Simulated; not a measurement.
Crystal: NaFeO2.

```
CELL_PARAMETERS angstrom
1.50900 0.87122 5.33705
-1.50900 0.87122 5.33705
0.00000 -1.74245 5.33705
ATOMIC_POSITIONS crystal
Fe 0.50000 0.50000 0.50000
Na 0.00000 0.00000 0.00000
O 0.23486 0.23486 0.23486
O 0.76514 0.76514 0.76514
```

The cell is a database's computed one.

Base run:

- Program: an electronic-structure code
- Functional: PBEsol
- Potentials or basis: all-electron LAPW, scalar-relativistic
- Cutoff: 357 eV (chosen from the basis error)
- Basis error allowed: 0.002 eV/atom
- k mesh: 10 × 10 × 10
- Occupations: fermi-dirac, width 0.05 eV
- Spin: collinear spin, ferromagnetic start
- Starting moments: [3.0, 0.0, 0.0, 0.0] μB

Its results: band gap on the k mesh none (metal or under the smearing width); pressure -0.7 GPa; net moment 4.79 μB per cell; site moments Fe +3.92; Na +0.01; O +0.35 μB; largest force 0.098 eV/Å.

**Question.** The run is repeated on the same cell with these changes: hubbard terms from none to Fe d U = 8 eV. What comes out?

**Answer.** Band gap on the k mesh 2.69 eV, indirect (least direct gap 2.87 eV); pressure 3.0 GPa; net moment 5.00 μB per cell; site moments Fe +4.27; Na +0.01; O +0.26 μB; largest force 0.014 eV/Å.

The U term pushes filled and empty states of the shell apart.

Caveats: a cell with one magnetic atom can't hold antiferromagnetic order, which such compounds often take; the density of states is complete only up to the lowest level of the last band computed; semilocal functionals often make such compounds metallic where correlation or magnetic order opens a gap, which also shifts bond lengths (some runs); the magnetic state may not be the lowest (some runs); U is the effective U less J, on atomic orbitals that reach past the spheres (some runs).

A k mesh can miss the band edges.

Timing: of two timed runs behind this (inputs of 4 atoms), the shorter took 98 s of wall time and the longer 2.1 min, on 4 threads of Intel Xeon at 2.5 GHz (Skylake/Cascade Lake). Launch command: `dft run input.yaml --threads 4 --pin off --max-ram 12288MiB --backend cpu --events-out ev --progress --plain --runs-dir out`. The hosts were shared with other jobs. The program was a development build.
